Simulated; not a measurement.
Clean, relaxed (100) surface of Al, space group Fm-3m (No. 225) (top face towards +c; atoms held fixed, by place in the list: 1, 2, 3, 4, 5, 6, 7, 8):

```
Al
1.0
     5.71430    0.00000    0.00000
     0.00000    5.71430    0.00000
     0.00000    0.00000   23.06093
Al
16
Direct
  0.25000 0.25000 0.36859
  0.25000 0.75000 0.36859
  0.75000 0.25000 0.36859
  0.75000 0.75000 0.36859
  0.50000 0.50000 0.45620
  0.50000 0.00000 0.45620
  0.00000 0.50000 0.45620
  0.00000 0.00000 0.45620
  0.75000 0.75000 0.54743
  0.75000 0.25000 0.54743
  0.25000 0.75000 0.54743
  0.25000 0.25000 0.54743
  0.00000 0.00000 0.63757
  0.00000 0.50000 0.63757
  0.50000 0.00000 0.63757
  0.50000 0.50000 0.63757
```

Theory: DFT PBE, scalar-relativistic, plane waves, PAW. Cutoff 420 eV; k points 5×5×1 on the computed 16-atom cell (Γ-centred); Gaussian smearing, width 0.10 eV; no spin polarisation. A dipole correction removes the field between periodic images along c.

CH$_{4}$ is adsorbed on the top face, one adsorbate per 32.7 Å², and relaxed from 2 starting sites (fractions of a and b). The adsorption energy is E(slab + adsorbate) − E(slab) − E(free adsorbate, spin-polarised where open-shell). Heights count from the highest slab atom after relaxation. With the adsorbate the cell is lengthened along c to keep the vacuum.

```
                         start ends at E_ads (eV) height (Å)
      top (Al) at (0.00, 0.00) not bound       -0.02        3.48
bridge (Al-Al) at (0.00, 0.25) not bound       -0.02        3.42
```

It doesn't bind at this level of theory (ends above -0.1 eV count as unbound; no dispersion correction).

Each end is the local minimum or symmetric point that its start leads to. The slab is only 6.1 Å thick, so the energies aren't converged with thickness.

Cost: 3 runs of about 18 core-minutes in all, on Intel Xeon Platinum 8259CL (Skylake/Cascade Lake) (shared hosts).